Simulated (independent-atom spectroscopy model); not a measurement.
Calculated with the Sherman equation for a thick sample under monochromatic light: primary fluorescence only, ideal detector. Only a fixed set of main lines is modelled (Kα, Kβ; from Sc Lℓ, Lη, Lα, Lβ1-4,6,15, Lγ1-3; from Gd Mα and Mβ, which are rough), and Siegbahn partners within 80 eV are merged at their weighted mean. Lines under 1 keV or 0.3 % are left out. Conditions: 15 keV photons, incidence 90°, take-off 30° from the surface.

Question: Which composition gives this spectrum?

| energy (keV) | relative intensity |
| --- | --- |
| 1.379 | 0.31 |
| 7.173 | 0.96 |
| 7.472 | 7.3 |
| 8.140 | 26.3 |
| 8.265 | 1.2 |
| 8.428 | 0.41 |
| 9.213 | 2.5 |
| 9.316 | 0.32 |
| 9.343 | 18.1 |
| 9.488 | 3.4 |
| 9.651 | 5.4 |
| 10.895 | 2.9 |
| 11.208 | 100.0 |
| 11.251 | 1.2 |
| 12.494 | 16.7 |
| 12.652 | 0.94 |

A. Ta₂Ni₂Se₃
B. Ta₂NiSe₇
C. Ta₂Ni₃Se₈
D. Ta₂NiSe₅

Answer: D. Assignments: 1.379 Se Lα1,2, 7.173 Ta Lℓ, 7.472 Ni Kα1,2, 8.140 Ta Lα1,2, 8.265 Ni Kβ1,3, 8.428 Ta Lη, 9.213 Ta Lβ4, 9.316 Ta Lβ6, 9.343 Ta Lβ1, 9.488 Ta Lβ3, 9.651 Ta Lβ2,15, 10.895 Ta Lγ1, 11.208 Se Kα1,2, 11.251 Ta Lγ2,3, 12.494 Se Kβ1,3, 12.652 Se Kβ2. In a thick sample the intensity ratios also depend on absorption in the matrix, so the composition follows only by matching a full calculation.
